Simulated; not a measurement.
A plane-wave DFT run (scalar-relativistic PAW potentials unless the input names others): input and command.

```yaml
crystal:
  lattice:
    - [0.0, 3.4242928107, 3.4242928107]
    - [3.4242928107, 0.0, 3.4242928107]
    - [3.4242928107, 3.4242928107, 0.0]
  atoms:
    - { symbol: Na, position: [0.25, 0.25, 0.25] }
    - { symbol: Na, position: [0.75, 0.75, 0.75] }
    - { symbol: Se, position: [0.0, 0.0, 0.0] }
basis:
  ecutwfc: 420
kpoints:
  mp_grid: { grid: [8, 8, 8], kspacing: 0.3 }
hamiltonian:
  xc: pbe
scf:
  occupations: { method: gaussian, width: 0.02 }
  max_iter: 60
output:
  forces: true
  eigenvalues: true
  stress: true
```

```bash
dft run input.yaml --threads 1 --pin off --max-ram 2560MiB --backend cpu --events-out ev --progress --plain --runs-dir out
```

Q: What is wrong with this input?

A: The program refuses it, because of a mesh typed together with a spacing (kpoints.mp_grid.kspacing: not typed → 0.3). Without that key it is accepted.

Abridged log:
```
Error: invalid value for `kpoints.mp_grid.kspacing`: mutually exclusive with `grid` — set one or the other
```